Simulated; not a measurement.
YN, DFT, LDA, all-electron LAPW, scalar-relativistic, run on 1 thread of Intel(R) Xeon(R) 6975P-C (Granite Rapids) on a shared host.

The geometry is COD entry 9008768, unchecked; take it as a test cell. The listed cell was then made from it by scaling, straining or moving an atom.

Command: `dft run input.yaml --threads 1 --pin off --max-ram 3072MiB --backend cpu --events-out ev --progress --plain --runs-dir out`

```yaml
crystal:
  lattice:
    - [0.0, 2.4385, 2.38973]
    - [2.4385, 0.0, 2.38973]
    - [2.4385, 2.4385, 0.0]
  atoms:
    - { symbol: "Y", position: [0.0, 0.0, 0.0] }
    - { symbol: "N", position: [0.5, 0.5, 0.5] }
kpoints:
  mp_grid: { grid: [9, 9, 9] }
  band_path:
    path:
      - [0.0, 0.0, 0.0]
      - [0.0, 0.5, 0.5]
      - [0.25, 0.75, 0.5]
      - [0.0, 0.5, 0.0]
      - [0.0, 0.0, 0.0]
      - [0.5, 0.5, 0.0]
      - [0.3801541025, 0.6198458975, 0.0]
      - [-0.3801541025, 0.3801541025, 0.0]
      - [0.0, 0.0, 0.0]
    npoints: 5
scf:
  occupations: { method: fermi_dirac, width: 0.03 }
hamiltonian:
  xc: lda
  pseudopotentials: { kind: all_electron, lapw: { basis_error: 0.0005 } }
output:
  forces: true
  stress: true
  eigenvalues: true
```

Question: How large is the problem that the program sets up?

Answer: 75 irreducible k-points, 299 plane waves at Γ, 22 bands.

Question: Estimate the wall time and the peak memory.

Answer: 8.3 s of wall time for 9 SCF iterations, with a peak of 0.37 GiB. Times on shared machines scatter by tens of per cent.
